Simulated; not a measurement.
## NMR crystallography of Li3AlH6 with potassium replacing Li: given against relaxed positions

Start: a supercell of Li3AlH6 (space group R-3) built from a COD entry, with all atoms left at the host's positions.

```
CELL_PARAMETERS angstrom
-4.03559 -2.32995 6.34200
4.03559 -2.32995 6.34200
0.00000 4.65989 6.34200
ATOMIC_POSITIONS crystal
K 0.18795 0.87715 0.37155
Li 0.68795 0.37715 0.87155
Li 0.37155 0.18795 0.87715
Li 0.87155 0.68795 0.37715
Li 0.87715 0.37155 0.18795
Li 0.37715 0.87155 0.68795
Li 0.31205 0.62285 0.12845
Li 0.81205 0.12285 0.62845
Li 0.12845 0.31205 0.62285
Li 0.62845 0.81205 0.12285
Li 0.62285 0.12845 0.31205
Li 0.12285 0.62845 0.81205
Al 0.25000 0.25000 0.25000
Al 0.75000 0.75000 0.75000
Al 0.00000 0.00000 0.00000
Al 0.50000 0.50000 0.50000
H 0.71705 0.57795 0.35605
H 0.21705 0.07795 0.85605
H 0.35605 0.71705 0.57795
H 0.85605 0.21705 0.07795
H 0.57795 0.35605 0.71705
H 0.07795 0.85605 0.21705
H 0.78295 0.92205 0.14395
H 0.28295 0.42205 0.64395
H 0.14395 0.78295 0.92205
H 0.64395 0.28295 0.42205
H 0.92205 0.14395 0.78295
H 0.42205 0.64395 0.28295
H 0.03680 0.17120 0.37700
H 0.53680 0.67120 0.87700
H 0.37700 0.03680 0.17120
H 0.87700 0.53680 0.67120
H 0.17120 0.37700 0.03680
H 0.67120 0.87700 0.53680
H 0.46320 0.32880 0.12300
H 0.96320 0.82880 0.62300
H 0.12300 0.46320 0.32880
H 0.62300 0.96320 0.82880
H 0.32880 0.12300 0.46320
H 0.82880 0.62300 0.96320
```

Atom numbers follow the list; atoms alike are taken as one site, whose name carries the number of the first.

All values are calculated (DFT, PBE, plane waves and PAW, scalar-relativistic, 420 eV cutoff, Γ-centred 3×3×3 k-points, Fermi–Dirac smearing 0.01 eV), not measured.

The largest force at the start is 2.3 eV/Å. Relaxing the ions at fixed cell moves them by 0.763 Å at most (atom 22, H) and 0.267 Å rms.

```
site  atom  moved (Å)                                  first shell before                                        first shell after  V_zz before (10²¹ V/m²)  η before
   K     1      0.390                                  6 H at 1.89–2.12 Å                                       7 H at 2.23–2.76 Å                    -2.07      0.24
Al13    13      0.162                                       6 H at 1.73 Å                                       6 H at 1.71–1.78 Å                    -0.63      0.04
Al15    15      0.186                                       6 H at 1.75 Å                                       6 H at 1.69–1.77 Å                     0.61      0.80
Al16    16      0.097                                       6 H at 1.75 Å                                       6 H at 1.70–1.77 Å                     0.72      0.67
 H19    19      0.159  1 Al at 1.75 Å, 2 Li at 1.89–2.01 Å, 1 K at 2.12 Å  1 Al at 1.70 Å, 2 Li at 1.87–2.11 Å; also 1 K at 2.57 Å                     0.51      0.42
 H22    22      0.763  1 Al at 1.75 Å, 1 K at 1.89 Å, 2 Li at 2.01–2.12 Å  1 Al at 1.69 Å, 2 Li at 1.83–1.97 Å; also 1 K at 2.27 Å                     0.71      0.18
 H28    28      0.245  1 Al at 1.75 Å, 2 Li at 1.89–2.12 Å, 1 K at 2.01 Å  1 Al at 1.75 Å, 2 Li at 1.85–2.00 Å; also 1 K at 2.42 Å                     0.51      0.50
 H31    31      0.222  1 Al at 1.73 Å, 2 Li at 1.95–2.05 Å, 1 K at 1.99 Å  1 Al at 1.71 Å, 2 Li at 1.93–2.06 Å; also 1 K at 2.40 Å                     0.52      0.70
 H35    35      0.167                 1 Al at 1.73 Å, 3 Li at 1.95–2.05 Å                      1 Al at 1.77 Å, 3 Li at 1.85–1.95 Å                     0.64      0.19
 H36    36      0.419  1 Al at 1.73 Å, 1 K at 1.95 Å, 2 Li at 1.99–2.05 Å  1 Al at 1.68 Å, 2 Li at 1.87–1.95 Å; also 1 K at 2.23 Å                     0.74      0.10
```

Q: How do the gradients change?

A: 

```tsv
site	atom	V_zz after	η after	change of V_zz
K	1	-1.77	0.41	+0.30
Al13	13	-1.01	0.62	-0.38
Al15	15	0.96	0.55	+0.35
Al16	16	-1.15	0.88	–
H19	19	0.77	0.11	+0.26
H22	22	0.70	0.17	-0.01
H28	28	0.63	0.23	+0.12
H31	31	0.64	0.21	+0.12
H35	35	0.50	0.40	-0.14
H36	36	0.65	0.30	-0.09
```

The largest change of V_zz along a kept axis is on Al13, from -0.63 to -1.01. The whole tensor moves most on K, by 1.85 along its most changed direction. In per cent, |V_zz| changes by -14 on K, +58 to +60 on Al, -23 to +50 on H (all sites that start above 0.5, bar those whose gradient vanishes or changes sign or whose main axis turns by over 40°). Where |V_zz| stays above 0.1 and the axes keep their order, η moves most on Al13, from 0.04 to 0.62. On H22, H28 V_xx and V_yy change places (or their axes turn by over 50°), so the two values of η hide a larger change. On Al16, Li10, Li7, Li5, Li3, Li2, Li11, Li4 and 2 more sites (not all in the table) the largest principal value lies along another axis in the second run, so the two V_zz can't be compared directly. The table leaves out 30 of the 40 sites, with |V_zz| up to 0.80; their tensors move by 0.35 at most along any direction. The statements above cover all sites. The host's own positions weren't relaxed first, so part of the change far from the defect can be the host's relaxation.

The defect repeats with the cell of 40 atoms, so it feels its images: sites between two images don't show the values beside a lone defect, and zeros or small values of η there can come from the images' arrangement. Al, H and Li carry a gradient in the pure host already, so the values there aren't the defect's effect alone. With these PAW files V_zz is typically within 2 to 3 % of all-electron values, but misses above 10 % occur on Li.
Before: The neighbours have not yet relaxed around the defect (largest force 2.3 eV/Å), so a real crystal will differ.

Run times: of two timed runs behind this (inputs of 40 atoms), the shorter needed 60 s of wall time and the longer 3.3 min, on one thread of Arm Neoverse V2. Launch command: `dft run input.yaml --threads 1 --pin off --max-ram 2560MiB --backend cpu --events-out ev --progress --plain --runs-dir out`. The machines were shared, and the program was a development build.
